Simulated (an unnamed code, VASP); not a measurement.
# C125N2 in two plane-wave programs

Aim: how closely do two programs agree when they are given the same cell, functional and k mesh? Of the first pair: The structure shown is the start of the unnamed-code relaxation below; VASP solves that cell, so the two are compared at the walk's first step.

Main program and level: unnamed code; plane waves, with VASP 6.6.1 beside it; PBE.

**1. The structure**

The cell holds 127 atoms: 125 C and 2 N. Its edges and angles: a = 10.102 Å, b = 10.102 Å, c = 10.102 Å, α = 60.0°, β = 60.0°, γ = 60.0°. It derives from C (C (Fd-3m)). Nearest the centre at fractional (0.396, 0.396, 0.479): N126 at 1.28 Å, N127 at 1.29 Å, C72 at 1.94 Å, C48 at 1.97 Å, C14 at 2.13 Å, C38 at 2.14 Å, C12 at 2.16 Å, C36 at 2.17 Å. The cell carries charge −1.

**2. The unnamed code: relaxation, PBE**

The unnamed code runs on its default PAW (the set named soft_2) files.

The two programs are compared at the cell with which this relaxation starts, whose forces are those of its first step.

Input file input.yaml:

```yaml
relax:
  f_tol: 0.02
  max_steps: 80
  random_displacement: { amplitude: 0.02, seed: 731 }
crystal:
  lattice:
    - [0.0, 7.14316351, 7.14316351]
    - [7.14316351, 0.0, 7.14316351]
    - [7.14316351, 7.14316351, 0.0]
  atoms:
    - { symbol: C, position: [0.125, 0.125, 0.125] }
    - { symbol: C, position: [0.1875, 0.1875, 0.1875] }
    - { symbol: C, position: [0.125, 0.125, 0.375] }
    - { symbol: C, position: [0.1875, 0.1875, 0.4375] }
    - { symbol: C, position: [0.125, 0.125, 0.625] }
    - { symbol: C, position: [0.1875, 0.1875, 0.6875] }
    - { symbol: C, position: [0.125, 0.125, 0.875] }
    - { symbol: C, position: [0.1875, 0.1875, 0.9375] }
    - { symbol: C, position: [0.125, 0.375, 0.125] }
    - { symbol: C, position: [0.1875, 0.4375, 0.1875] }
    - { symbol: C, position: [0.125, 0.375, 0.375] }
    - { symbol: C, position: [0.1875, 0.4375, 0.4375] }
    - { symbol: C, position: [0.125, 0.375, 0.625] }
    - { symbol: C, position: [0.1875, 0.4375, 0.6875] }
    - { symbol: C, position: [0.125, 0.375, 0.875] }
    - { symbol: C, position: [0.1875, 0.4375, 0.9375] }
    - { symbol: C, position: [0.125, 0.625, 0.125] }
    - { symbol: C, position: [0.1875, 0.6875, 0.1875] }
    - { symbol: C, position: [0.125, 0.625, 0.375] }
    - { symbol: C, position: [0.1875, 0.6875, 0.4375] }
    - { symbol: C, position: [0.125, 0.625, 0.625] }
    - { symbol: C, position: [0.1875, 0.6875, 0.6875] }
    - { symbol: C, position: [0.125, 0.625, 0.875] }
    - { symbol: C, position: [0.1875, 0.6875, 0.9375] }
    - { symbol: C, position: [0.125, 0.875, 0.125] }
    - { symbol: C, position: [0.1875, 0.9375, 0.1875] }
    - { symbol: C, position: [0.125, 0.875, 0.375] }
    - { symbol: C, position: [0.1875, 0.9375, 0.4375] }
    - { symbol: C, position: [0.125, 0.875, 0.625] }
    - { symbol: C, position: [0.1875, 0.9375, 0.6875] }
[... 12 lines left out ...]
    - { symbol: "N", position: [0.375, 0.375, 0.375] }
    - { symbol: "N", position: [0.375, 0.375, 0.625] }
[... 75 lines left out ...]
    - { symbol: C, position: [0.875, 0.875, 0.125] }
    - { symbol: C, position: [0.9375, 0.9375, 0.1875] }
    - { symbol: C, position: [0.875, 0.875, 0.375] }
    - { symbol: C, position: [0.9375, 0.9375, 0.4375] }
    - { symbol: C, position: [0.875, 0.875, 0.625] }
    - { symbol: C, position: [0.9375, 0.9375, 0.6875] }
    - { symbol: C, position: [0.875, 0.875, 0.875] }
    - { symbol: C, position: [0.9375, 0.9375, 0.9375] }
total_charge: -1
basis:
  ecutwfc: 420
  xc_grid: 2
hamiltonian:
  xc: pbe
kpoints:
  mp_grid: { grid: [1, 1, 1], shift: [0.25, 0.25, 0.25] }
magnetization:
  spin_polarized: true
  initial_magnetization: 1
  spin_locking: { lock_magnetization: hard }
scf:
  occupations: { method: fermi_dirac, width: 0.01 }
  max_iter: 120
output:
  forces: true
checkpoint:
  write: "../relax.run"
  compress: false
  write_wavefunctions: true
  write_every: 100000
```

Launch:

```bash
dft run input.yaml --threads 4 --pin off --max-ram 7536MiB --backend cpu --events-out ev --progress --plain --runs-dir out
```

Numbers of over 12 decimals in the logs are rounded to 6 here.

What it wrote:

```text
Engine: dft, aarch64-unknown-linux-gnu
Pseudopotentials: kind: paw
Pseudopotential: C, paw, valence charge 4, recommended cutoff 420 eV (normal), C.paw
Pseudopotential: N, paw, valence charge 5, recommended cutoff 420 eV (normal), N.paw
Functional definition: PBE
  parameter kappa = 0.804
  parameter beta = 0.066725
  exchange = pbe_x(kappa = kappa, mu = beta*pi^2/3)
  correlation = pbe_c(beta = beta)
Crystal: 127 atoms, lattice volume = 728.957 Å³
Basis set: ecut = 420 eV, 14211 PW (Γ), exchange–correlation on 144×144×144 points (8 copies of the dense FFT grid, shifted against one another)
Bands: 383, of which v1, the nominal top of the filled ones, is band 256 counted from 1 (255 counted from 0)
Symmetry: 1 space group operations
k-points: 1
Non-local potential: C, projectors of the file, l = 0: 2, l = 1: 2, l = 2: 1
Non-local potential: N, projectors of the file, l = 0: 2, l = 1: 2, l = 2: 1
PAW form: soft (Blöchl's): semilocal exchange-correlation on the pseudo side does not see the compensation charge
PAW one-centre angular grid: C, 110 points (default); XC on 64 Gauss nodes
PAW one-centre angular grid: N, 110 points (default); XC on 64 Gauss nodes
Initial density: superposition of atomic densities (chi_scale 0.1, normalization cell, long waves kept (reshape's long-wave potential 0.33 eV rms))
Starting moments: Σ|m| = 1 μB on 127 of 127 sites
Initial wavefunctions: pseudopotential atomic-orbital guess
Functional: x = pbe(κ = 0.804, μ = 0.219515), c = pbe(β = 0.066725)
SCF iter   1: F=—  HF=-32125.443284 eV  |F-HF|=—  |Δ(HF+E_count)|=         —  Δρ=7.07e-2 (↑7.07e-2 ↓7.01e-2)  dr2=1.06e2  dr2_m=2.61e-1  M=1.000 μB ∫|m|=1.004 μB  β_m=0.30  ethr=3.10e-3  ⟨swp⟩=6.0  Hψ=3044  notcnv=0  defer=144
preconditioner: auto → Resta (q_TF=auto, 2.571 Å⁻¹)  ε∞=4.3  [insulator: Δε(μ)=0.487 eV  Ē_g=16.998 eV  σ=0.010 eV  W_gap=1.00  n_scr=180 (ndim 8)  ℏωp=31.1 eV  f_vac=0.000  D(μ)=0.00/eV (n_scr^D=0)  ε∞_Penn≈4.3]
spin=Collinear: Resta preconditioning applied to the charge; magnetization (m = ρ↑ − ρ↓) channel mixes plain (no charge-response kernel on spin).
SCF iter   2: F=—  HF=-32109.774307 eV  |F-HF|=—  |Δ(HF+E_count)|=    1.57e1  Δρ=5.15e-2 (↑5.15e-2 ↓5.11e-2)  dr2=5.65e1  dr2_m=1.42e-1  M=1.000 μB ∫|m|=1.017 μB  β_m=0.65  ethr=3.10e-3  ⟨swp⟩=3.0  Hψ=1412  notcnv=0  defer=236
SCF iter   3: F=—  HF=-32091.964430 eV  |F-HF|=—  |Δ(HF+E_count)|=    1.78e1  Δρ=4.77e-3 (↑4.62e-3 ↓4.77e-3)  dr2=3.63e-1  dr2_m=2.06e-3  M=1.000 μB ∫|m|=1.121 μB  β_m=0.70  ethr=3.10e-3  ⟨swp⟩=2.5  Hψ=1410  notcnv=0  defer=239
SCF iter   4: F=—  HF=-32092.193689 eV  |F-HF|=—  |Δ(HF+E_count)|=   2.29e-1  Δρ=2.21e-3 (↑2.07e-3 ↓2.21e-3)  dr2=8.50e-2  dr2_m=6.70e-4  M=1.000 μB ∫|m|=1.133 μB  β_m=0.74  ethr=7.10e-5  ⟨swp⟩=3.0  Hψ=1375  notcnv=0  defer=239
SCF iter   5: F=—  HF=-32092.247337 eV  |F-HF|=—  |Δ(HF+E_count)|=   5.36e-2  Δρ=6.58e-4 (↑5.07e-4 ↓6.58e-4)  dr2=7.06e-3  dr2_m=1.87e-4  M=1.000 μB ∫|m|=1.139 μB  β_m=0.74  ethr=1.66e-5  ⟨swp⟩=3.0  Hψ=1065  notcnv=0  defer=239
SCF iter   6: F=—  HF=-32092.251204 eV  |F-HF|=—  |Δ(HF+E_count)|=   3.87e-3  Δρ=2.30e-4 (↑1.54e-4 ↓2.30e-4)  dr2=9.67e-4  dr2_m=3.09e-5  M=1.000 μB ∫|m|=1.142 μB  β_m=0.68  ethr=1.38e-6  ⟨swp⟩=2.5  Hψ=1177  notcnv=0  defer=239
SCF iter   7: F=—  HF=-32092.251389 eV  |F-HF|=—  |Δ(HF+E_count)|=   1.84e-4  Δρ=5.74e-5 (↑5.41e-5 ↓5.74e-5)  dr2=3.87e-5  dr2_m=7.00e-7  M=1.000 μB ∫|m|=1.142 μB  β_m=0.76  ethr=1.89e-7  ⟨swp⟩=2.5  Hψ=1005  notcnv=0  defer=239
SCF iter   8: F=-32092.251467 eV  HF=-32092.251464 eV  |F-HF|=2.68e-6  |Δ(HF+E_count)|=   7.59e-5  Δρ=1.52e-5 (↑1.43e-5 ↓1.52e-5)  dr2=3.20e-6  dr2_m=3.32e-8  M=1.000 μB ∫|m|=1.143 μB  ethr=1.96e-9  ⟨swp⟩=4.0  Hψ=1801  notcnv=0
SCF 1 converged in 8 iterations: F = -32092.251467 eV  dr2 = 3.20e-6
  greatest PAW one-centre occupation: 0.796 electrons in one spin orbital (limit 2), on the N atom at site 42 (counted from 0), in its partial waves of l = 0
relax step   1: F+E_penalty+E_count = -32092.25146717 eV  Δ(F+E_penalty+E_count) = +0.000e0 eV  max|allowed force component| = 2.549e0 eV/Å  Δτ_max = 0.0000 Å  (8 SCF iters, dr2 threshold 1.00e-5 eV, accepted)
Initial density: handed on by an earlier stage of this run
Starting moments: Σ|m| = 1 μB on 127 of 127 sites; this step starts from the density that it was given
Initial wavefunctions: those handed on with the density
iter 1 solved again at ethr=9.93e-5 eV; its pass at ethr=3.10e-3 eV (dr2=5.07e-1 eV) is discarded
SCF iter   1: F=—  HF=-32094.060907 eV  |F-HF|=—  |Δ(HF+E_count)|=         —  Δρ=6.18e-3 (↑6.18e-3 ↓5.73e-3)  dr2=5.13e-1  dr2_m=1.11e-2  M=1.000 μB ∫|m|=1.137 μB  β_m=0.30  ethr=9.93e-5  ⟨swp⟩=1.5  Hψ=3429  notcnv=0  defer=239
[...]
- { symbol: C, position: [0.193071, 0.684289, 0.436357] }
    - { symbol: C, position: [0.128413, 0.622898, 0.624044] }
    - { symbol: C, position: [0.188247, 0.686861, 0.687155] }
    - { symbol: C, position: [0.125175, 0.624745, 0.874957] }
    - { symbol: C, position: [0.187729, 0.687258, 0.937584] }
    - { symbol: C, position: [0.125227, 0.874607, 0.125248] }
    - { symbol: C, position: [0.187884, 0.937039, 0.187732] }
    - { symbol: C, position: [0.124839, 0.874464, 0.375301] }
    - { symbol: C, position: [0.187880, 0.937014, 0.437518] }
    - { symbol: C, position: [0.125190, 0.874585, 0.624832] }
    - { symbol: C, position: [0.187613, 0.937240, 0.687522] }
    - { symbol: C, position: [0.125155, 0.874729, 0.875001] }
    - { symbol: C, position: [0.187629, 0.937244, 0.937735] }
    - { symbol: C, position: [0.375061, 0.124460, 0.125230] }
    - { symbol: C, position: [0.437462, 0.187115, 0.187448] }
    - { symbol: C, position: [0.374781, 0.123802, 0.375194] }
    - { symbol: C, position: [0.434457, 0.191519, 0.434629] }
    - { symbol: C, position: [0.373800, 0.128740, 0.623698] }
    - { symbol: C, position: [0.434451, 0.191230, 0.689699] }
    - { symbol: C, position: [0.374766, 0.123681, 0.876292] }
    - { symbol: C, position: [0.437471, 0.187102, 0.938226] }
    - { symbol: C, position: [0.374955, 0.374757, 0.124115] }
    - { symbol: C, position: [0.434909, 0.434711, 0.191242] }
    - { symbol: N, position: [0.369549, 0.369343, 0.369579] }
    - { symbol: N, position: [0.369278, 0.369076, 0.642246] }
    - { symbol: C, position: [0.434907, 0.434711, 0.689456] }
[...]
- { symbol: C, position: [0.875099, 0.874899, 0.125067] }
    - { symbol: C, position: [0.937677, 0.937479, 0.187625] }
    - { symbol: C, position: [0.875280, 0.875079, 0.374972] }
    - { symbol: C, position: [0.937833, 0.937636, 0.437345] }
    - { symbol: C, position: [0.875287, 0.875091, 0.624513] }
    - { symbol: C, position: [0.937661, 0.937462, 0.687361] }
    - { symbol: C, position: [0.875089, 0.874891, 0.874831] }
    - { symbol: C, position: [0.937618, 0.937423, 0.937548] }
```

Wall time 2.6 min (4 threads of Arm Neoverse V2, shared host); peak memory 3.3 GiB.

Reading the cycles: dr2 is the Hartree energy of the density residual (eV), the measure of convergence; HF is the Harris–Foulkes estimate of the energy, which meets the free energy F at convergence.

**3. VASP: single point, PBE, start cell, pair 1**

The same cell, functional, mesh and smearing now go to VASP, with its own data sets.

Lines of VASP's logs that name or quote its potential files are left out.

Input file INCAR:

```
SYSTEM = C125N2
PREC = Accurate
ENCUT = 520
EDIFF = 1E-06
NELM = 200
ISMEAR = -1
SIGMA = 0.01
LREAL = Auto
ALGO = Normal
GGA = PE
NELECT = 511
NBANDS = 352
ISPIN = 2
MAGMOM = 0 -0 0 -0 0 -0 0 -0 0 -0 0 0 0 0 0 -0 0 -0 0 0 0 -0 0 -0 0 -0 0.02 -0 0 -0 0 -0 0 -0 0 0 0 0 0 -0 0 -0 -0 0 -0 0 -0.01 0.19 -0.01 0 -0 0 -0 0.01 -0 0.01 0 0 0 0 0 0 -0 0 0 0 -0 0 -0 0 -0.01 0.19 -0.01 0 -0 0 -0 0 -0 0.01 -0 0 0 0 -0 0 -0 0 -0 0 -0 0 -0 0 -0 0.02 -0 0 -0 0 -0 0.01 -0 0.01 0 0 0 0 0 0 -0 0 -0 0 -0 0 -0 0 -0 -0 0.01 -0 -0 0 -0 -0 0
LORBIT = 11
LWAVE = .FALSE.
LCHARG = .FALSE.
ISIF = 2
ISYM = 0
NUPDOWN = 1
LASPH = .TRUE.
GGA_COMPAT = .FALSE.
NCORE = 4
```

Input file POSCAR:

```
C125N2
1.0
    0.0000000000      7.1431635100      7.1431635100
    7.1431635100      0.0000000000      7.1431635100
    7.1431635100      7.1431635100      0.0000000000
C N
125 2
Direct
    0.1248978830      0.1228441710      0.1266912060
    0.1882428560      0.1885159843      0.1881549398
[... 1 atom line left out ...]
    0.1879729476      0.1866889227      0.4358115974
[... 1 atom line left out ...]
    0.1895242210      0.1868539756      0.6879006050
    0.1272124737      0.1246827822      0.8733285317
    0.1897006135      0.1873324750      0.9371550141
[... 2 atom lines left out ...]
    0.1247916975      0.3761023384      0.3763109295
    0.1852404048      0.4389259039      0.4374968451
    0.1271211276      0.3753982386      0.6238024642
    0.1886398090      0.4385446302      0.6851702321
    0.1234410354      0.3737725584      0.8762930446
[... 2 atom lines left out ...]
    0.1862483615      0.6859931868      0.1885647022
    0.1234104468      0.6256013871      0.3769878705
    0.1878674621      0.6867611239      0.4395684063
    0.1254566690      0.6259807008      0.6259599817
    0.1865452188      0.6898384719      0.6863072633
[... 4 atom lines left out ...]
    0.1243076683      0.8746662443      0.3773463951
[... 7 atom lines left out ...]
    0.3742952960      0.1232213849      0.3769819207
    0.4374365077      0.1856668265      0.4372916140
    0.3767459608      0.1238148894      0.6259902904
    0.4354723920      0.1890895397      0.6884625409
    0.3767308415      0.1248374055      0.8728765611
[... 1 atom line left out ...]
    0.3731049970      0.3746755896      0.1270263517
    0.4367480873      0.4397326193      0.1859872027
    0.4393612152      0.4359543213      0.6863582211
    0.3770614373      0.3738880534      0.8755005386
[... 1 atom line left out ...]
    0.3749438881      0.6261555533      0.1261672785
    0.4371379005      0.6894170199      0.1855341122
    0.3753470008      0.6270672642      0.3743082454
    0.4386568354      0.6888231654      0.4353448575
    0.3727739112      0.6260587475      0.6263191363
[... 8 atom lines left out ...]
    0.4387870998      0.9352903641      0.6886226240
[... 3 atom lines left out ...]
    0.6890475758      0.1852826830      0.1882246568
    0.6230104482      0.1263004128      0.3763326286
    0.6880200199      0.1864065548      0.4360248083
    0.6244447567      0.1249002629      0.6234160808
    0.6884372720      0.1870344978      0.6890851642
[... 2 atom lines left out ...]
    0.6239477080      0.3766184963      0.1261226204
    0.6856824001      0.4366991594      0.1892921110
    0.6237139880      0.3735064998      0.3761749253
    0.6883801544      0.4351437561      0.4386982036
    0.6246781967      0.3728841565      0.6265979343
[... 3 atom lines left out ...]
    0.6230880049      0.6269971972      0.1252665571
[... 1 atom line left out ...]
    0.6229354114      0.6266845906      0.3746125223
[... 26 atom lines left out ...]
    0.9397575025      0.4360032492      0.6867929725
[... 18 atom lines left out ...]
    0.3741399726      0.3768622958      0.3757497636
    0.3728784867      0.3763370384      0.6246037899
```

Input file KPOINTS:

```
Points of the shifted mesh
1
Reciprocal
 0.2500000000  0.2500000000  0.2500000000 1
```

The projector-augmented-wave data sets are C and N (PBE family, release 64).

Launch:

```bash
mpirun -np 16 vasp_std
```

What it wrote:

```text
[banner, memory and clock lines left out]
running   16 mpi-ranks, on    1 nodes
[...]
LDA part: xc-table for (Slater+PW92), standard interpolation
 POSCAR, INCAR and KPOINTS ok, starting setup
[...]
entering main loop
       N       E                     dE             d eps       ncg     rms          rms(c)
DAV:   1     0.166086159669E+04    0.16609E+04   -0.27168E+05  1408   0.143E+03
DAV:   2    -0.102143004706E+04   -0.26823E+04   -0.25358E+04  1712   0.286E+02
DAV:   3    -0.116871243857E+04   -0.14728E+03   -0.14559E+03  1776   0.632E+01
DAV:   4    -0.117167637455E+04   -0.29639E+01   -0.29514E+01  1784   0.886E+00
DAV:   5    -0.117174412439E+04   -0.67750E-01   -0.67622E-01  1752   0.132E+00BRMIX: very serious problems
 the old and the new charge density differ
 old charge density:   510.00000 new  511.00000
    0.446E+01
DAV:   6    -0.114023707713E+04    0.31507E+02   -0.23563E+01  1608   0.789E+00    0.264E+01
DAV:   7    -0.113005594970E+04    0.10181E+02   -0.27118E+01  1656   0.847E+00    0.637E+00
DAV:   8    -0.113021325525E+04   -0.15731E+00   -0.12687E+00  1712   0.197E+00    0.324E+00
DAV:   9    -0.113021960955E+04   -0.63543E-02   -0.14262E-01  1736   0.826E-01    0.875E-01
[...]
DAV:  14    -0.113022142756E+04   -0.59689E-04   -0.40859E-05  1632   0.135E-02    0.145E-02
DAV:  15    -0.113022143798E+04   -0.10414E-04   -0.10198E-05  1656   0.680E-03    0.540E-03
DAV:  16    -0.113022143890E+04   -0.92376E-06   -0.17474E-06  1128   0.276E-03
   1 F= -.11302214E+04 E0= -.11302214E+04  d E =-.265615E-14  mag=     1.0000
```

From OUTCAR (step 3):

```text
 magnetization (x)
# of ion       s       p       d       tot
------------------------------------------
    1        0.000   0.001   0.000   0.001
    2       -0.000  -0.000   0.000  -0.000
    3        0.000   0.001   0.000   0.001
    4       -0.000  -0.000   0.000  -0.000
    5        0.000   0.000   0.000   0.000
    6       -0.000  -0.000   0.000  -0.000
[...]
125       -0.000  -0.000   0.000  -0.000
  126       -0.002   0.001   0.000  -0.001
  127       -0.001   0.001   0.000  -0.000
--------------------------------------------------
tot          0.096   0.538   0.000   0.634
```

The run ends at a pressure of 3.59 GPa, with forces up to 3.0 eV/Å.

**4. Differences**

Known differences besides the potentials themselves: VASP starts from the moments at which the unnamed code ended; the cutoff is 420 eV in the unnamed code and 520 eV in VASP (PREC = Accurate, projectors in real space). Total energies have different zeros and are not compared.

Forces on 9 of the 127 atoms, those with the largest forces and the largest differences (eV/Å; atoms numbered as in POSCAR):

| atom | unnamed code x, y, z | VASP x, y, z |
| --- | --- | --- |
| C36 | 1.264, -0.899, 0.787 | 1.286, -0.891, 0.803 |
| C38 | 0.116, -0.423, 1.044 | 0.097, -0.428, 1.058 |
| C42 | 0.698, 1.273, -1.458 | 0.700, 1.291, -1.461 |
| C47 | 1.305, 1.460, -0.914 | 1.306, 1.474, -0.922 |
| C48 | 0.752, -1.233, 1.830 | 0.735, -1.227, 1.809 |
| C65 | 1.848, -0.664, 0.126 | 1.862, -0.662, 0.130 |
| C72 | -1.060, 1.150, 2.549 | -1.049, 1.140, 2.548 |
| N126 | -1.849, -1.594, -1.756 | -1.858, -1.595, -1.761 |
| N127 | 1.404, 2.169, -1.590 | 1.406, 2.180, -1.589 |

The forces differ by 8.8 meV/Å r.m.s., which is 1.3 % of the r.m.s. force of 0.695 eV/Å (both taken over all components). Moments aren't recorded for both runs of this pair, so they may hold unlike magnetic states. The cell carries a charge of -1 e against a uniform background, so its pressure also hangs on how the neutralising background is counted, and in a defect's cell a gap may be the spacing between its levels.

**5. The unnamed code: relaxation, PBE**

This run makes the geometry at which the two programs are then compared.

The structure compared here is the end of the unnamed-code relaxation.

This is the run of step 2 again, met here at its other cell.

[end of part 1 of 2]

[Lines on the potential files, build, host, timing and source positions are cut from VASP's logs without a mark.]

[Logs are printed without paths, hosts, clocks, repeated set-up lines and the standing remarks that a program may print on its own settings, such as how far it seeks lower states.]

[Hosts, paths, dates, database ids (printed as entryN), source tags and the programs' standing remarks are cut or masked in the printed files.]

[VASP runs that did not converge can be left out without a line of their own.]
